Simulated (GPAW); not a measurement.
# SnSeS (P3m1) in GPAW: further runs

One crystal, SnSeS, is run at these levels: PBEsol, PBEsol+D3, PBEsol+D3(BJ), PBEsol+D3(BJ)+ATM, PBEsol+D4; tasks: relaxation of cell and atoms.

All numbers are computed with GPAW 26.7.0; they aren't measurements. Logs are shortened: lines on timing, memory, paths and dates and some standing lists are left out, and cuts for length are marked. The log counts tension as positive stress, the text compression.

**1. The crystal as given**

The structure is trigonal, space group P3m1 (No. 156). The conventional cell has a = 3.760 Å, b = 3.760 Å, c = 6.364 Å, α = 90.00°, β = 90.00°, γ = 120.00°. Sn (site symmetry 3m) has 3 S at 2.61 Å and 3 Se at 2.69 Å as nearest neighbours. Around Se (site symmetry 3m) lie 3 Sn at 2.69 Å. Around S (site symmetry 3m) lie 3 Sn at 2.61 Å.

The cell comes from a database or a generator and needn't be the stable form of this composition.

**2. Relaxation of cell and atoms, PBEsol**

The input, run.py:

```python
from ase import Atoms
from ase.filters import FrechetCellFilter
from ase.io import write
from ase.optimize import BFGS
from gpaw import GPAW, PW, setup_paths

setup_paths.insert(0, '.')

atoms = Atoms(['Sn', 'Se', 'S'],
              cell=[[3.76020271, 0.0, 0.0],
                    [-1.880101355, 3.2564310702, 0.0],
                    [0.0, 0.0, 6.36402501]],
              scaled_positions=[[0.3333333333, 0.6666666667, 0.00764606],
                                [0.0, 0.0, 0.7577104],
                                [0.6666666667, 0.3333333333, 0.23464454]],
              pbc=True)

calc = GPAW(mode=PW(600),
            xc='PBEsol',
            kpts={'size': (7, 7, 4), 'gamma': True},
            occupations={'name': 'fermi-dirac', 'width': 0.05},
            nbands=24,
            convergence={'density': 1e-05, 'forces': 0.0001},
            maxiter=150,
            txt='gpaw.txt')
atoms.calc = calc
opt = BFGS(FrechetCellFilter(atoms), trajectory='relax.traj', logfile='-')
done = opt.run(fmax=0.02, steps=60)
calc.write('gs.gpw')
write('result.traj', atoms)
print('Converged:', done)
print('Cell:', atoms.cell.cellpar().round(4))
print('Volume:', round(atoms.get_volume(), 4))
print(atoms.get_scaled_positions().round(5))
```

Potentials or basis: PAW data sets generated in the run's folder for this functional, pw.

Run with:

```bash
gpaw-setup -f PBEsol S Se Sn
OMP_NUM_THREADS=1 python run.py
```

gpaw.txt:

```text
__  _  _
 | _ |_)|_||  |
 |__||  | ||/\| - 26.7.0

Input parameters:
  mode=PW(ecut=600.0),
  convergence={'density': 1e-05, 'forces': 0.0001},
  kpts=MonkhorstPack(size=(7, 7, 4), gamma=True),
  maxiter=150,
  nbands=24,
  occupations=Occupations(name='fermi-dirac', width=0.05),
  xc=XC(name='PBEsol')

Diagonalizing LCAO Hamiltonian
Converting LCAO to pw mode

       Se

            S
        Sn

Atoms  # Å, Bohr magnetons
|   | symbol |         x |        y |        z |    initial magnetic moments |
|---|--------|-----------|----------|----------|-----------------------------|
| 0 |     Sn | -0.000000 | 2.170954 | 0.048660 | ( 0.0000,  0.0000,  0.0000) |
| 1 |     Se |  0.000000 | 0.000000 | 4.822088 | ( 0.0000,  0.0000,  0.0000) |
| 2 |      S |  1.880101 | 1.085477 | 1.493284 | ( 0.0000,  0.0000,  0.0000) |

Unit cell  # Å
| periodic |         x |        y |        z |  lengths |     angles |
|----------|-----------|----------|----------|----------|------------|
|      yes |  3.760203 | 0.000000 | 0.000000 | 3.760203 |  90.000000 |
|      yes | -1.880101 | 3.256431 | 0.000000 | 3.760203 |  90.000000 |
|      yes |  0.000000 | 0.000000 | 6.364025 | 6.364025 | 120.000000 |

Number of symmetries: 6
Symmetry operations  # r_c * U_cc + t_c -> r_c
|   | kind |            matrix            |
|---|------|------------------------------|
| 0 |  σ   |  1, 1, 0,  0,-1, 0,  0, 0, 1 |
| 1 |  E   |  1, 0, 0,  0, 1, 0,  0, 0, 1 |
| 2 |  C3  |  0, 1, 0, -1,-1, 0,  0, 0, 1 |
| 3 |  σ   |  0,-1, 0, -1, 0, 0,  0, 0, 1 |
| 4 |  σ   | -1, 0, 0,  1, 1, 0,  0, 0, 1 |
| 5 |  C3  | -1,-1, 0,  1, 0, 0,  0, 0, 1 |
[... 1478 lines left out ...]
xc functional:
  name: PBEsol with 2 nearest neighbor stencil

convergence criteria:
- Maximum integral of absolute [dens]ity change: 1e-05 electrons / valence electron
- Maximum change in the atomic [forces] across last 2 cycles: 0.0001 eV/Ang OR
Maximum error relative to the maximum force is below inf
- Maximum [total energy] change in last 3 cyles: 0.0005 eV / valence electron
- Maximum integral of absolute [eigenst]ate change: 4e-08 eV^2 / valence electron
maximum number of iterations: 150

SCF iterations
|iter     | |      energy | eigst |  dens |force |
|---------|-|-------------|-------|-------|------|
|iter:   1| |  -13.786396 | -3.74 |       |      |
|iter:   2| |  -13.786259 | -5.99 | -2.86 |      |
|iter:   3| |  -13.785950c| -4.92 | -2.94 |      |
|iter:   4| |  -13.785948c| -6.71 | -3.80 |      |
|iter:   5| |  -13.785948c| -7.90c| -4.18 |      |
|iter:   6| |  -13.785948c| -8.05c| -4.59 |      |
|iter:   7| |  -13.785948c| -8.84c| -5.23c|      |
|iter:   8| |  -13.785948c| -9.39c| -5.53c|-3.60 |
|iter:   9| |  -13.785948c|-10.14c| -6.28c|-4.43c|

Converged in 9 steps
Energy contributions relative to reference atoms: (reference = -244834.434280)

Energy contributions:
  Kinetic:          20.231231
  Coulomb:         -18.793462
  Zero:              0.005400
  External:          0.000000
  Xc:              -15.229111
  Entropy:          -0.000012
  Spinorbit:         0.000000
  ----------------------------
  Free energy:     -13.785954
  Extrapolated:    -13.785948

dipole moment: (-8.221692, -11.096503, -20.142086)  # |e|*Ang

Fermi level: 4.830
Eigenvalues  # (at kpt = [0.000, 0.000, 0.000])
| band index |      eig [eV] | occ [0-2] |
|------------|---------------|-----------|
|          0 |       -16.759 |     2.000 |
|        ... |               |           |
|          5 |        -9.513 |     2.000 |
|          6 |        -7.773 |     2.000 |
|          7 |        -1.549 |     2.000 |
|          8 |         3.397 |     2.000 |
|          9 |         3.397 |     2.000 |
|         10 |         3.901 |     2.000 |
[... 8 lines left out ...]
|         19 |        13.393 |     0.000 |
|         20 |        13.832 |     0.000 |
|        ... |               |           |
|         23 |        15.368 |     0.000 |
[... 519 lines left out ...]
|          8 |         3.475 |     2.000 |
|          9 |         3.475 |     2.000 |
|         10 |         3.991 |     2.000 |
[... 8 lines left out ...]
|         19 |        13.455 |     0.000 |
|         20 |        13.905 |     0.000 |
|        ... |               |           |
|         23 |        15.373 |     0.000 |

Gap: 0.923 eV
Transition (v -> c):
  (s=0, k=2, n=12, [0.00, 0.00, 0.50]) -> (s=0, k=18, n=13, [0.43, 0.00, -0.25])
Direct/indirect transitions are different
Direct gap: 1.355 eV
Transition at: (s=0, k=0, n=12, [0.00, 0.00, 0.00])

Stress tensor  # eV/Ang^3
|        x |         y |         z |
|----------|-----------|-----------|
| 0.000998 |  0.000000 |  0.000000 |
| 0.000000 |  0.000998 | -0.000000 |
| 0.000000 | -0.000000 |  0.003594 |

Forces  # eV/Ang
|       x |        y |        z |
|---------|----------|----------|
| 0.00000 |  0.00000 |  0.07676 |  # Sn   0
| 0.00000 |  0.00000 | -0.00338 |  # Se   1
| 0.00000 | -0.00000 | -0.07332 |  # S    2

Interpolating wave functions to new cell

       Se

            S
        Sn

Atoms  # Å, Bohr magnetons
|   | symbol |         x |        y |        z |    initial magnetic moments |
|---|--------|-----------|----------|----------|-----------------------------|
| 0 |     Sn | -0.000000 | 2.152731 | 0.041980 | ( 0.0000,  0.0000,  0.0000) |
| 1 |     Se |  0.000000 | 0.000000 | 4.688540 | ( 0.0000,  0.0000,  0.0000) |
| 2 |      S |  1.864320 | 1.076365 | 1.513831 | ( 0.0000,  0.0000,  0.0000) |

Unit cell  # Å
| periodic |         x |        y |        z |  lengths |     angles |
|----------|-----------|----------|----------|----------|------------|
|      yes |  3.728639 | 0.000000 | 0.000000 | 3.728639 |  90.000000 |
|      yes | -1.864320 | 3.229096 | 0.000000 | 3.728639 |  90.000000 |
|      yes | -0.000000 | 0.000000 | 6.244250 | 6.244250 | 120.000000 |

Number of symmetries: 6
Symmetry operations  # r_c * U_cc + t_c -> r_c
|   | kind |            matrix            |
|---|------|------------------------------|
| 0 |  σ   |  1, 1, 0,  0,-1, 0,  0, 0, 1 |
| 1 |  E   |  1, 0, 0,  0, 1, 0,  0, 0, 1 |
| 2 |  C3  |  0, 1, 0, -1,-1, 0,  0, 0, 1 |
| 3 |  σ   |  0,-1, 0, -1, 0, 0,  0, 0, 1 |
| 4 |  σ   | -1, 0, 0,  1, 1, 0,  0, 0, 1 |
| 5 |  C3  | -1,-1, 0,  1, 0, 0,  0, 0, 1 |
[... 763 lines left out ...]
Forces  # eV/Ang
|        x |        y |        z |
|----------|----------|----------|
| -0.00000 |  0.00000 |  0.13658 |  # Sn   0
| -0.00000 | -0.00000 | -0.05143 |  # Se   1
|  0.00000 | -0.00000 | -0.08512 |  # S    2

Interpolating wave functions to new cell

       Se

            S
        Sn

Atoms  # Å, Bohr magnetons
|   | symbol |         x |        y |        z |    initial magnetic moments |
|---|--------|-----------|----------|----------|-----------------------------|
| 0 |     Sn | -0.000000 | 2.154027 | 0.045990 | ( 0.0000,  0.0000,  0.0000) |
| 1 |     Se |  0.000000 | 0.000000 | 4.536814 | ( 0.0000,  0.0000,  0.0000) |
| 2 |      S |  1.865442 | 1.077013 | 1.504939 | ( 0.0000,  0.0000,  0.0000) |

Unit cell  # Å
| periodic |         x |         y |         z |  lengths |     angles |
|----------|-----------|-----------|-----------|----------|------------|
|      yes |  3.730884 | -0.000000 | -0.000000 | 3.730884 |  90.000000 |
|      yes | -1.865442 |  3.231040 |  0.000000 | 3.730884 |  90.000000 |
|      yes | -0.000000 |  0.000000 |  6.087513 | 6.087513 | 120.000000 |

Number of symmetries: 6
Symmetry operations  # r_c * U_cc + t_c -> r_c
|   | kind |            matrix            |
|---|------|------------------------------|
| 0 |  σ   |  1, 1, 0,  0,-1, 0,  0, 0, 1 |
| 1 |  E   |  1, 0, 0,  0, 1, 0,  0, 0, 1 |
| 2 |  C3  |  0, 1, 0, -1,-1, 0,  0, 0, 1 |
| 3 |  σ   |  0,-1, 0, -1, 0, 0,  0, 0, 1 |
| 4 |  σ   | -1, 0, 0,  1, 1, 0,  0, 0, 1 |
| 5 |  C3  | -1,-1, 0,  1, 0, 0,  0, 0, 1 |

BZ-sampling:
  Number of BZ points: 196
  Number of IBZ points: 28

  Monkhorst-Pack size: [7, 7, 4]
  Monkhorst-Pack shift: [0.0, 0.0, 0.125]

K-points  # in reciprocal-cell coordinates
|     |                                coordinates |     weight |
|-----|--------------------------------------------|------------|
|   0 | (  0.00000000,   0.00000000,   0.00000000) | 0.00510204 |
|   1 | (  0.00000000,   0.00000000,   0.25000000) | 0.01020408 |
|   2 | (  0.00000000,   0.00000000,   0.50000000) | 0.00510204 |
|   3 | (  0.14285714,   0.00000000,  -0.25000000) | 0.03061224 |
|   4 | (  0.14285714,   0.00000000,   0.00000000) | 0.03061224 |
|   5 | (  0.14285714,   0.00000000,   0.25000000) | 0.03061224 |
|   6 | (  0.14285714,   0.00000000,   0.50000000) | 0.03061224 |
|   7 | (  0.28571429,  -0.14285714,   0.00000000) | 0.03061224 |
|   8 | (  0.28571429,  -0.14285714,   0.25000000) | 0.06122449 |
|   9 | (  0.28571429,  -0.14285714,   0.50000000) | 0.03061224 |
| ... |                                            |            |
|  27 | (  0.42857143,   0.42857143,   0.50000000) | 0.03061224 |
[... 206 lines left out ...]
Forces  # eV/Ang
|        x |        y |        z |
|----------|----------|----------|
|  0.00000 |  0.00000 |  0.04371 |  # Sn   0
| -0.00000 | -0.00000 | -0.02722 |  # Se   1
|  0.00000 | -0.00000 | -0.01642 |  # S    2

Interpolating wave functions to new cell

       Se

            S
        Sn

Atoms  # Å, Bohr magnetons
|   | symbol |         x |        y |        z |    initial magnetic moments |
|---|--------|-----------|----------|----------|-----------------------------|
| 0 |     Sn | -0.000000 | 2.153929 | 0.047622 | ( 0.0000,  0.0000,  0.0000) |
| 1 |     Se |  0.000000 | 0.000000 | 4.543939 | ( 0.0000,  0.0000,  0.0000) |
| 2 |      S |  1.865358 | 1.076965 | 1.504184 | ( 0.0000,  0.0000,  0.0000) |

Unit cell  # Å
| periodic |         x |         y |         z |  lengths |     angles |
|----------|-----------|-----------|-----------|----------|------------|
|      yes |  3.730715 | -0.000000 | -0.000000 | 3.730715 |  90.000000 |
|      yes | -1.865358 |  3.230894 |  0.000000 | 3.730715 |  90.000000 |
|      yes | -0.000000 |  0.000000 |  6.095520 | 6.095520 | 120.000000 |

Number of symmetries: 6
Symmetry operations  # r_c * U_cc + t_c -> r_c
|   | kind |            matrix            |
|---|------|------------------------------|
| 0 |  σ   |  1, 1, 0,  0,-1, 0,  0, 0, 1 |
| 1 |  E   |  1, 0, 0,  0, 1, 0,  0, 0, 1 |
| 2 |  C3  |  0, 1, 0, -1,-1, 0,  0, 0, 1 |
| 3 |  σ   |  0,-1, 0, -1, 0, 0,  0, 0, 1 |
| 4 |  σ   | -1, 0, 0,  1, 1, 0,  0, 0, 1 |
| 5 |  C3  | -1,-1, 0,  1, 0, 0,  0, 0, 1 |

BZ-sampling:
  Number of BZ points: 196
  Number of IBZ points: 28

  Monkhorst-Pack size: [7, 7, 4]
  Monkhorst-Pack shift: [0.0, 0.0, 0.125]

K-points  # in reciprocal-cell coordinates
|     |                                coordinates |     weight |
|-----|--------------------------------------------|------------|
|   0 | (  0.00000000,   0.00000000,   0.00000000) | 0.00510204 |
|   1 | (  0.00000000,   0.00000000,   0.25000000) | 0.01020408 |
|   2 | (  0.00000000,   0.00000000,   0.50000000) | 0.00510204 |
|   3 | (  0.14285714,   0.00000000,  -0.25000000) | 0.03061224 |
|   4 | (  0.14285714,   0.00000000,   0.00000000) | 0.03061224 |
|   5 | (  0.14285714,   0.00000000,   0.25000000) | 0.03061224 |
|   6 | (  0.14285714,   0.00000000,   0.50000000) | 0.03061224 |
|   7 | (  0.28571429,  -0.14285714,   0.00000000) | 0.03061224 |
|   8 | (  0.28571429,  -0.14285714,   0.25000000) | 0.06122449 |
|   9 | (  0.28571429,  -0.14285714,   0.50000000) | 0.03061224 |
| ... |                                            |            |
|  27 | (  0.42857143,   0.42857143,   0.50000000) | 0.03061224 |
[... 192 lines left out ...]
Gap: 0.911 eV
Transition (v -> c):
  (s=0, k=2, n=12, [0.00, 0.00, 0.50]) -> (s=0, k=18, n=13, [0.43, 0.00, -0.25])
Direct/indirect transitions are different
Direct gap: 1.337 eV
Transition at: (s=0, k=0, n=12, [0.00, 0.00, 0.00])

Stress tensor  # eV/Ang^3
|         x |         y |         z |
|-----------|-----------|-----------|
| -0.000144 | -0.000000 | -0.000000 |
| -0.000000 | -0.000144 |  0.000000 |
|  0.000000 |  0.000000 | -0.000219 |

Forces  # eV/Ang
|        x |        y |        z |
|----------|----------|----------|
|  0.00000 |  0.00000 |  0.00427 |  # Sn   0
| -0.00000 | -0.00000 | -0.00739 |  # Se   1
|  0.00000 |  0.00000 |  0.00319 |  # S    2

# Writing to gs.gpw (mode='')
```

Wall time 2.8 min (1 thread of AMD EPYC 9R45 (Zen 5), shared host); peak memory 0.34 GiB.

What came out:

| Item | Value |
| --- | --- |
| Free energy | -13.7898 eV |
| Relaxed volume | 24.49 Å³/atom |
| Relaxed cell | a = 3.731 Å, b = 3.731 Å, c = 6.096 Å, α = 90.00°, β = 90.00°, γ = 120.00° |
| Space group after relaxing (to 0.05 Å) | P3m1 (No. 156) |
| Energy gained by relaxing | 3.3 meV/atom |
| Ionic steps | 13 |
| Pressure after relaxing | 0.0 GPa |
| Largest force after relaxing | 0.007 eV/Å |
| Band gap on the k mesh | 0.91 eV, indirect (least direct gap 1.34 eV) |

Forces in eV/Å, atoms in the order of the input:
```
Sn   0.000  0.000  0.004
Se   0.000  0.000 -0.007
S    0.000  0.000  0.003
```

The path:
| step | energy change (eV) | largest force (eV/Å) | pressure (GPa) | volume (Å³) |
| --- | --- | --- | --- | --- |
| 1 | 0.0000 | 0.0251 | -0.92 | 77.93 |
| 2 | -0.0010 | 0.0357 | -0.79 | 77.76 |
| 3 | -0.0047 | 0.1201 | 0.13 | 76.57 |
| 4 | -0.0050 | 0.1041 | 0.13 | 76.50 |
| 5 | -0.0059 | 0.0226 | -0.04 | 76.28 |
| 6 | -0.0059 | 0.0159 | -0.07 | 76.28 |
| 7 | -0.0063 | 0.0388 | -0.23 | 76.16 |
| 8 | -0.0067 | 0.0768 | -0.30 | 75.92 |
| 9 | -0.0076 | 0.1470 | -0.32 | 75.18 |
| 10 | -0.0084 | 0.1784 | -0.22 | 74.22 |
| 11 | -0.0092 | 0.1366 | -0.06 | 73.53 |
| 12 | -0.0097 | 0.0437 | 0.04 | 73.38 |
| 13 | -0.0098 | 0.0074 | 0.03 | 73.47 |

Final structure:
```yaml
crystal:
  lattice:
    - [3.73072, 0.00000, 0.00000]
    - [-1.86536, 3.23089, 0.00000]
    - [0.00000, 0.00000, 6.09552]
  atoms:
    - { symbol: Sn, position: [0.33333, 0.66667, 0.00781] }
    - { symbol: Se, position: [0.00000, 0.00000, 0.74546] }
    - { symbol: S, position: [0.66667, 0.33333, 0.24677] }
```

Caveat: the real-space grid changes only in steps as the cell moves; spin-orbit coupling is left out, which moves the levels of the heavy elements; an odd mesh through Γ misses points on the zone boundary, where band edges often lie; this functional lacks dispersion, which binds the layers, so the pressure and a relaxed spacing across them are unreliable.

**3. Relaxation of cell and atoms, PBEsol+D3**

Changes to run.py since step 2:

```diff
@@ -1,2 +1,3 @@
 from ase import Atoms
+from ase.calculators.mixing import SumCalculator
 from ase.filters import FrechetCellFilter
@@ -4,2 +5,3 @@
 from ase.optimize import BFGS
+from dftd3.ase import DFTD3
 from gpaw import GPAW, PW, setup_paths
@@ -25,3 +27,3 @@
             txt='gpaw.txt')
-atoms.calc = calc
+atoms.calc = SumCalculator([calc, DFTD3(method='pbesol', damping='d3zero')])
 opt = BFGS(FrechetCellFilter(atoms), trajectory='relax.traj', logfile='-')
```

Potentials or basis: PAW data sets generated in the run's folder for this functional, pw.

Run with:

```bash
gpaw-setup -f PBEsol S Se Sn
OMP_NUM_THREADS=1 python run.py
```

Run time: 3 min. Hardware: 1 thread of AMD EPYC 9R45 (Zen 5), shared host; peak memory 0.41 GiB.

Results (log left out):

```
Free energy                            : -14.3140 eV
Relaxed volume                         : 23.14 Å³/atom
Relaxed cell                           : a = 3.719 Å, b = 3.719 Å, c = 5.794 Å, α = 90.00°, β = 90.00°, γ = 120.00°
Space group after relaxing (to 0.05 Å) : P3m1 (No. 156)
Energy gained by relaxing              : 19.4 meV/atom
Ionic steps                            : 13
Pressure after relaxing                : 0.0 GPa
Largest force after relaxing           : 0.006 eV/Å
Band gap on the k mesh                 : 0.80 eV, indirect (least direct gap 1.17 eV)
Dispersion energy per atom             : -0.180 eV
```

Forces in eV/Å, atoms in the order of the input:
```
Sn   0.000  0.000  0.002
Se   0.000  0.000 -0.006
S    0.000  0.000  0.004
```

Step by step:
```csv
step,energy change (eV),largest force (eV/Å),pressure (GPa),volume (Å³)
1,0.0000,0.0549,-1.92,77.93
2,-0.0040,0.0823,-1.66,77.58
3,-0.0187,0.2855,0.26,75.08
4,-0.0207,0.2565,0.27,74.86
5,-0.0285,0.0376,-0.08,73.73
6,-0.0295,0.0295,-0.16,73.66
7,-0.0414,0.2239,-0.77,72.24
8,-0.0496,0.2986,-0.78,70.73
9,-0.0549,0.2414,-0.43,69.55
10,-0.0571,0.1663,-0.17,69.41
11,-0.0580,0.0736,0.05,69.42
12,-0.0581,0.0310,0.07,69.42
13,-0.0582,0.0058,0.03,69.42
```

Final structure:
```
Sn Se S
1.0
     3.71934    0.00000    0.00000
    -1.85967    3.22104    0.00000
     0.00000    0.00000    5.79424
Sn Se S
1 1 1
Direct
  0.33333 0.66667 0.00819
  0.00000 0.00000 0.73244
  0.66667 0.33333 0.25938
```

Levels at points of the mesh, in eV from the valence-band top:
| k point | band 9 | band 10 | band 11 | band 12 | band 13 | band 14 | band 15 | band 16 | band 17 | band 18 |
| --- | --- | --- | --- | --- | --- | --- | --- | --- | --- | --- |
| (0.00, 0.00, 0.00) | -1.11 | -1.11 | -0.23 | -0.23 | -0.02 | 1.15 | 3.12 | 4.86 | 4.86 | 8.45 |
| (0.00, 0.00, 0.50) | -2.48 | -1.16 | -1.16 | -0.09 | -0.09 | 2.61 | 3.23 | 4.44 | 4.44 | 7.72 |

Caveat: the real-space grid changes only in steps as the cell moves; spin-orbit coupling is left out, which moves the levels of the heavy elements; an odd mesh through Γ misses points on the zone boundary, where band edges often lie.

(Part 1 of 2 ends here.)
